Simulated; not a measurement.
# SrCo2P2 (I4/mmm): further runs

The runs below take SrCo2P2 through relaxation of cell and atoms, single point, with RPBE, PBE.

Program: an electronic-structure code. These are calculated values, not measurements. Logs are shortened: lines on timing, memory, paths and dates and some standing lists are left out, and cuts for length are marked.

## 1. The crystal as given

Symmetry: I4/mmm, No. 139, tetragonal system. Conventional cell: a = 3.794 Å, b = 3.794 Å, c = 11.610 Å, α = 90.00°, β = 90.00°, γ = 90.00°. Sr (site symmetry 4/mmm) is surrounded by 8 P at 3.18 Å and 8 Co at 3.47 Å. Co (site symmetry -4m2) is surrounded by 4 P at 2.24 Å. Around P (site symmetry 4mm) lie 4 Co at 2.24 Å.

## 2. Relaxation of cell and atoms, RPBE, collinear spin, ferromagnetic start

The input, input.yaml:

```yaml
crystal:
  lattice:
    - [-1.897, 1.897, 5.805]
    - [1.897, -1.897, 5.805]
    - [1.897, 1.897, -5.805]
  atoms:
    - { symbol: Sr, position: [0.0, 0.0, 0.0] }
    - { symbol: Co, position: [0.25, 0.75, 0.5], spin: 2.0 }
    - { symbol: Co, position: [0.75, 0.25, 0.5], spin: 2.0 }
    - { symbol: P, position: [0.6475, 0.6475, 0.0] }
    - { symbol: P, position: [0.3525, 0.3525, 0.0] }
hamiltonian:
  xc: rpbe
  pseudopotentials: { kind: paw }
magnetization:
  spin_polarized: true
kpoints:
  mp_grid: { grid: [10, 10, 10] }
scf:
  occupations: { method: fermi_dirac, width: 0.05 }
output:
  forces: true
  stress: true
relax:
  f_tol: 0.01
  max_steps: 40
  cell: { stress_tol: 0.05 }
```

Potentials or basis: built-in PAW.

Launch:

```sh
$ dft run input.yaml --threads 2 --pin off --max-ram 5632MiB --backend cpu --events-out ev --progress --plain --runs-dir out
```

Standard output:

```text
Warning: RAYON_NUM_THREADS=2 ignored (pool sized by the plan → 2); use --threads N
basis.fft_grid_basis auto: the FFT boxes are laid along the combinations [[1, 0, 1], [0, 1, 1], [0, 0, 1]] of the cell's own vectors, 3.794, 3.794 and 6.395 Å long. The dense box has 27×27×45 points. Along the cell's own vectors, as sized, it would have 45×45×45, 2.78 times as many. Of the 16 symmetry operations that the crystal satisfies within crystal.symmetry.tolerance (time reversal apart; of a slab, those that keep its plane) the dense box along the cell's own vectors carries 16, and the one as laid loses 12 of those. basis.fft_grid_basis: typed keeps the cell's own vectors: state it where this run's energies or levels are differenced outside the engine with another run's, or held beside a run that keeps those vectors.
Engine: dft, x86_64-unknown-linux-gnu
Pseudopotentials: kind: paw
Pseudopotential: Sr, paw, valence charge 10, recommended cutoff 420 eV (normal), Sr.paw
Pseudopotential: Co, paw, valence charge 17, recommended cutoff 420 eV (normal), Co.paw
Pseudopotential: P, paw, valence charge 5, recommended cutoff 420 eV (normal), P.paw
Functional definition: RPBE
  parameter kappa = 0.804
  parameter beta = 0.06672455060314922
  exchange = rpbe_x(kappa = kappa, mu = beta*pi^2/3)
  correlation = pbe_c(beta = beta)
Crystal: 5 atoms, lattice volume = 83.560 Å³
Basis set: ecut = 420 eV, 1623 PW (Γ), FFT grids on a1+a3, a2+a3, a3, exchange–correlation on 54×54×90 points (8 copies of the dense FFT grid, shifted against one another)
Bands: 35, of which v1, the nominal top of the filled ones, is band 27 counted from 1 (26 counted from 0)
Symmetry: 16 space group operations
Space group: I4/mmm (ITA 139), of the structure as read, at distance tolerance 4.4e-5 Å
Magnetic group: BNS 139.531 (UNI 1191), of the structure as read, at distance tolerance 4.4e-5 Å
k-points: 102 of 1000
Non-local potential: Sr, projectors of the file, l = 0: 3, l = 1: 2, l = 2: 2
Non-local potential: Co, projectors of the file, l = 0: 3, l = 1: 2, l = 2: 3, l = 3: 1
Non-local potential: P, projectors of the file, l = 0: 2, l = 1: 2, l = 2: 2
PAW form: soft (Blöchl's): semilocal exchange-correlation on the pseudo side does not see the compensation charge
PAW frozen core: Sr, regenerated for the run's functional, and the local potential with it (the file was generated under x = pbe(κ = 0.804, μ = 0.2195149727645171), c = pbe(β = 0.06672455060314922))
PAW frozen core: Co, regenerated for the run's functional, and the local potential with it (the file was generated under x = pbe(κ = 0.804, μ = 0.2195149727645171), c = pbe(β = 0.06672455060314922))
PAW frozen core: P, regenerated for the run's functional, and the local potential with it (the file was generated under x = pbe(κ = 0.804, μ = 0.2195149727645171), c = pbe(β = 0.06672455060314922))
PAW one-centre angular grid: Sr, 110 points (default); XC on 64 Gauss nodes
PAW one-centre angular grid: Co, 590 points (default); XC on 64 Gauss nodes
PAW one-centre angular grid: P, 110 points (default); XC on 64 Gauss nodes
Initial density: superposition of atomic densities (chi_scale 0.1, normalization cell, long waves kept (reshape's long-wave potential 0.02 eV rms))
Starting moments: Σ|m| = 4 μB on 2 of 5 sites
Initial wavefunctions: pseudopotential atomic-orbital guess
Functional: x = rpbe, c = pbe(β = 0.06672455060314922)
SCF iter   1: F=—  HF=-15337.928233 eV  |F-HF|=—  |Δ(HF+E_count)|=         —  Δρ=9.94e-2 (↑9.94e-2 ↓9.17e-2)  dr2=2.74e1  dr2_m=3.72e-2  M=3.539 μB ∫|m|=3.845 μB  β_m=0.30  ethr=3.10e-3  ⟨swp⟩=9.1  Hψ=38097  notcnv=0  defer=8
Mixer restart at iter 1: flushing history
preconditioner: auto → Kerker (q_TF=auto, 2.537 Å⁻¹)  [metal: Δε(μ)=0.004 eV  Ē_g=9.329 eV  σ=0.050 eV  W_gap=0.02  n_scr=24 (ndim 8)  ℏωp=24.4 eV  f_vac=0.000  D(μ)=5.13/eV (n_scr^D=54)]
spin=Collinear: Kerker preconditioning applied to the charge; magnetization (m = ρ↑ − ρ↓) channel mixes plain (no charge-response kernel on spin).
SCF iter   2: F=—  HF=-15331.438262 eV  |F-HF|=—  |Δ(HF+E_count)|=    6.49e0  Δρ=1.70e-2 (↑1.70e-2 ↓1.37e-2)  dr2=1.54e0  dr2_m=3.48e-2  M=3.434 μB ∫|m|=3.691 μB  β_m=0.31  ethr=3.10e-3  ⟨swp⟩=3.7  Hψ=17399  notcnv=0  defer=293
SCF iter   3: F=—  HF=-15331.912839 eV  |F-HF|=—  |Δ(HF+E_count)|=   4.75e-1  Δρ=2.17e-2 (↑1.28e-2 ↓2.17e-2)  dr2=4.90e-1  dr2_m=1.30e-1  M=3.165 μB ∫|m|=3.443 μB  β_m=0.63  ethr=2.85e-3  ⟨swp⟩=2.3  Hψ=10039  notcnv=0  defer=251
SCF iter   4: F=—  HF=-15333.607885 eV  |F-HF|=—  |Δ(HF+E_count)|=    1.70e0  Δρ=4.56e-2 (↑7.05e-3 ↓4.56e-2)  dr2=1.18e0  dr2_m=4.49e-1  M=2.375 μB ∫|m|=2.717 μB  β_m=0.45  ethr=9.08e-4  ⟨swp⟩=2.7  Hψ=11352  notcnv=0  defer=256  recentre
SCF iter   5: F=—  HF=-15333.466204 eV  |F-HF|=—  |Δ(HF+E_count)|=   1.42e-1  Δρ=2.07e-2 (↑1.64e-2 ↓2.07e-2)  dr2=1.05e-1  dr2_m=2.40e-1  M=2.436 μB ∫|m|=2.760 μB  β_m=0.37  ethr=9.08e-4  ⟨swp⟩=2.9  Hψ=10650  notcnv=0  defer=256
SCF iter   6: F=—  HF=-15334.514912 eV  |F-HF|=—  |Δ(HF+E_count)|=         —  Δρ=8.26e-2 (↑8.26e-2 ↓5.73e-2)  dr2=9.49e-1  dr2_m=3.69e0  M=0.391 μB ∫|m|=0.655 μB  β_m=1.00  ethr=1.95e-4  ⟨swp⟩=2.6  Hψ=11851  notcnv=0  defer=296
Mixer restart at iter 6: flushing history
SCF iter   7: F=—  HF=-15334.932527 eV  |F-HF|=—  |Δ(HF+E_count)|=   4.18e-1  Δρ=7.34e-2 (↑7.34e-2 ↓4.92e-2)  dr2=8.60e0  dr2_m=1.34e-1  M=0.838 μB ∫|m|=0.915 μB  β_m=0.91  ethr=9.26e-5  ⟨swp⟩=5.1  Hψ=20657  notcnv=0  defer=297
SCF iter   8: F=—  HF=-15338.358367 eV  |F-HF|=—  |Δ(HF+E_count)|=    3.43e0  Δρ=1.25e-1 (↑1.25e-1 ↓9.57e-2)  dr2=2.17e1  dr2_m=1.84e-1  M=0.399 μB ∫|m|=0.542 μB  β_m=0.62  ethr=9.26e-5  ⟨swp⟩=5.4  Hψ=27294  notcnv=0  defer=320  recentre
SCF iter   9: F=—  HF=-15335.057048 eV  |F-HF|=—  |Δ(HF+E_count)|=    3.30e0  Δρ=4.13e-2 (↑4.13e-2 ↓2.65e-2)  dr2=2.83e0  dr2_m=4.84e-2  M=0.818 μB ∫|m|=0.899 μB  β_m=0.51  ethr=9.26e-5  ⟨swp⟩=5.2  Hψ=26959  notcnv=0  defer=273
SCF iter  10: F=—  HF=-15334.926126 eV  |F-HF|=—  |Δ(HF+E_count)|=   1.31e-1  Δρ=3.57e-3 (↑3.57e-3 ↓1.90e-3)  dr2=4.85e-2  dr2_m=6.56e-4  M=0.757 μB ∫|m|=0.853 μB  β_m=0.75  ethr=9.26e-5  ⟨swp⟩=4.0  Hψ=18927  notcnv=0  defer=309
SCF iter  11: F=—  HF=-15334.922313 eV  |F-HF|=—  |Δ(HF+E_count)|=   3.81e-3  Δρ=9.34e-4 (↑9.34e-4 ↓5.46e-4)  dr2=6.09e-3  dr2_m=7.39e-5  M=0.728 μB ∫|m|=0.831 μB  β_m=0.87  ethr=8.98e-5  ⟨swp⟩=1.8  Hψ=7923  notcnv=0  defer=309
[... 107 lines left out ...]
SCF iter   2: F=—  HF=-15334.954689 eV  |F-HF|=—  |Δ(HF+E_count)|=   1.32e-6  Δρ=4.35e-6 (↑4.35e-6 ↓4.11e-6)  dr2=3.00e-8  dr2_m=2.87e-11  M=0.882 μB ∫|m|=0.993 μB  β_m=0.30  ethr=2.50e-11  ⟨swp⟩=5.1  Hψ=24424  notcnv=0
SCF iter   3: F=—  HF=-15334.954689 eV  |F-HF|=—  |Δ(HF+E_count)|=   1.12e-8  Δρ=2.03e-6 (↑1.93e-6 ↓2.03e-6)  dr2=5.96e-9  dr2_m=6.44e-12  M=0.882 μB ∫|m|=0.993 μB  β_m=0.55  ethr=2.50e-11  ⟨swp⟩=2.0  Hψ=9809  notcnv=0
SCF iter   4: F=—  HF=-15334.954689 eV  |F-HF|=—  |Δ(HF+E_count)|=   4.39e-9  Δρ=8.67e-7 (↑7.16e-7 ↓8.67e-7)  dr2=8.81e-10  dr2_m=7.88e-12  M=0.882 μB ∫|m|=0.993 μB  β_m=0.78  ethr=1.10e-11  ⟨swp⟩=2.0  Hψ=8704  notcnv=0
SCF iter   5: F=—  HF=-15334.954689 eV  |F-HF|=—  |Δ(HF+E_count)|=   2.82e-9  Δρ=2.37e-7 (↑2.37e-7 ↓6.53e-8)  dr2=5.67e-11  dr2_m=7.38e-12  M=0.882 μB ∫|m|=0.993 μB  β_m=0.89  ethr=1.63e-12  ⟨swp⟩=2.1  Hψ=11083  notcnv=0
SCF iter   6: F=—  HF=-15334.954689 eV  |F-HF|=—  |Δ(HF+E_count)|=  1.00e-10  Δρ=1.42e-7 (↑1.28e-7 ↓1.42e-7)  dr2=3.10e-11  dr2_m=5.40e-13  M=0.882 μB ∫|m|=0.993 μB  β_m=0.94  ethr=1.00e-12  ⟨swp⟩=2.1  Hψ=8548  notcnv=0
SCF iter   7: F=-15334.954689 eV  HF=-15334.954689 eV  |F-HF|=1.27e-11  |Δ(HF+E_count)|=  1.27e-11  Δρ=1.20e-7 (↑1.12e-7 ↓1.20e-7)  dr2=2.82e-11  dr2_m=2.11e-13  M=0.882 μB ∫|m|=0.993 μB  ethr=1.00e-12  ⟨swp⟩=3.1  Hψ=23298  notcnv=0
SCF 8 converged in 7 iterations: F = -15334.954689 eV  dr2 = 2.82e-11
relax step   8: F+E_penalty+E_count = -15334.95468917 eV  Δ(F+E_penalty+E_count) = -1.313e-5 eV  max|allowed force component| = 2.238e-4 eV/Å  Δτ_max = 0.0000 Å  P = +0.001 GPa  Ω = 85.785 Å³  stress off target by 1.26e-3 GPa  SCF on the basis re-selected at this cell (its energy is not comparable with the rows above)  (7 SCF iters)
basis re-selected at this cell: Δ(F+E_penalty+E_count) = -1.313e-5 eV, ΔP = +0.000 GPa vs the last step (what re-selecting the basis moved, of the pressure what is left beyond the Pulay correction that the steps carried, after the strain that the cell walked since its last selection, with what the two solves' SCF thresholds leave and, on support functions, any second-order correction that the steps lacked; it is no measure of the basis error at this ecutwfc). This SCF's stress stands 1.26e-3 GPa from its target on what of the cell is left free (relax.cell.stress_tol is 5.00e-2 GPa) and its largest allowed force component is 2.24e-4 eV/Å (relax.f_tol is 1.00e-2 eV/Å): within both
SCF converged after 7 iterations
Magnetization: 0.8817 μB (27.4409 up, 26.5591 down)
Absolute magnetization: 0.9930 μB (∫|ρ↑−ρ↓|, with the PAW one-centre terms)
Spin contamination: 0.0288 ħ² per cell (⟨S²⟩ above its minimum at these occupations)
Per-site moments (μB) at R_I (Å): [(0.008123338933585343, 1.337197116041636), (0.4377177329049232, 0.9195653516574572), (0.437717732904923, 0.9195653516574572), (-0.0002669803875349042, 0.9195653516574576), (-0.0002669803875349948, 0.9195653516574572)]
Free energy (F): -15334.954689 eV
Harris-Foulkes:  -15334.954689 eV  (|F-HF|=1.27e-11)
Internal energy: -15334.930132 eV  (E = F + TS)
E sigma→0 (E₀):  -15334.942410 eV
Entropy (-TS):   -0.024557 eV (-4.911 meV/atom)
Fermi energy:    11.906213 eV
--- Per-component energies (eV) ---
  E_band       = -732.086430
  E_kinetic    = 1300.976134
  E_local      = -10004.983392  (includes V_loc(G=0)·N_el)
  E_nonlocal   = 1176.311410
  E_hartree    = 4264.928864
  E_xc         = -618.244644
  E_vxc        = -697.826152  (∫ρ·V_xc dr)
  E_paw        = -6888.643474  (= ΣΔE_a)
  E_vpaw       = -1036.422096  (= ΣTr[D̂ρ^β])
  E_aug_tail   = 0.000191  (compensation charges beyond the density's cutoff)
  E_ewald      = -4565.054601
  E_core_change = -0.220619  (= ΣΔE_core)
  E_smearing   = -0.024557  (= −TS)
  E_closure    = -0.000000  (closes the sum)
  Σ components = -15334.954689   (vs F -15334.954689, Δ=0.00e0)
--- Forces (eV/Å), atoms counted from 1 ---
  atom   1  Sr     0.00000000     0.00000000     0.00000000
  atom   2  Co     0.00000000     0.00000000     0.00000000
  atom   3  Co    -0.00000000    -0.00000000     0.00000000
  atom   4  P      0.00000000     0.00000000    -0.00022384
  atom   5  P     -0.00000000     0.00000000     0.00022384
  max |Σ_I F_I| component: 6.94e-18 eV/Å
--- Stress (GPa, compression-positive) ---
        0.001262       0.000000       0.000000
        0.000000       0.001262      -0.000000
        0.000000       0.000000      -0.000211
  P = ⅓ Tr σ = 0.0008 GPa (0.008 kbar)
--- Relaxed structure (6 steps of the walk, 6 accepted, 2 SCFs on fresh bases) ---
  F+E_penalty+E_count = -15334.95468917 eV   max|allowed force component| = 2.238e-4 eV/Å   (the final SCF, on the basis selected at the relaxed cell)
  cell:  # Å, volume = 85.7847 Å³
    - [-1.913384697940252, 1.913384697940252, 5.857942165417223]
    - [1.913384697940252, -1.913384697940252, 5.857942165417223]
    - [1.913384697940252, 1.913384697940252, -5.857942165417223]
  atoms:
    - { symbol: Sr, position: [2.315952961037084e-19, 2.3159529610370655e-19, -1.4608500970168403e-33] }
    - { symbol: Co, position: [0.25000000000000006, 0.75, 0.5] }
    - { symbol: Co, position: [0.75, 0.25000000000000006, 0.5] }
    - { symbol: P, position: [0.6523631602111484, 0.6523631602111484, 1.1879019530405227e-33] }
    - { symbol: P, position: [0.3476368397888517, 0.3476368397888517, 1.1174476351061127e-33] }
```

Run time: 85 s. Hardware: 2 threads of Intel Xeon 6975P-C (Granite Rapids), shared host; peak memory 0.76 GiB.

What came out:

```
Free energy                            : -15334.9547 eV
Relaxed volume                         : 17.16 Å³/atom
Relaxed cell                           : a = 6.453 Å, b = 6.453 Å, c = 6.453 Å, α = 145.50°, β = 145.50°, γ = 49.59°
Space group after relaxing (to 0.05 Å) : I4/mmm (No. 139)
Energy gained by relaxing              : 6.7 meV/atom
Ionic steps                            : 8
Pressure after relaxing                : 0.0 GPa
Net moment                             : 0.88 μB per cell
Absolute moment                        : 0.99 μB per cell
Site moments                           : Sr +0.01; Co +0.44; P -0.00 μB
```

Step by step:
```csv
step,energy change (eV),largest force (eV/Å),volume (Å³)
1,0.0000,0.4964,83.56
2,-0.0261,0.0107,86.98
3,-0.0317,0.0536,85.93
4,-0.0325,0.0145,85.72
5,-0.0325,0.0016,85.74
6,-0.0333,0.0013,85.74
7,-0.0333,0.0002,85.78
8,-0.0333,0.0002,85.78
```

Final structure:
```yaml
crystal:
  lattice:
    - [-1.91338, 1.91338, 5.85794]
    - [1.91338, -1.91338, 5.85794]
    - [1.91338, 1.91338, -5.85794]
  atoms:
    - { symbol: Sr, position: [0.00000, 0.00000, 0.00000] }
    - { symbol: Co, position: [0.25000, 0.75000, 0.50000] }
    - { symbol: Co, position: [0.75000, 0.25000, 0.50000] }
    - { symbol: P, position: [0.65236, 0.65236, 0.00000] }
    - { symbol: P, position: [0.34764, 0.34764, 0.00000] }
```

Caveat: the plane-wave basis is chosen anew once the cell has moved, so the energies of steps on either side of that aren't comparable; the PAW data sets come from PBE, with cores solved anew for the run's functional, which leaves a small shift of forces and pressure. Zero-point motion and thermal expansion aren't in these numbers.

[end of part 1 of 2]
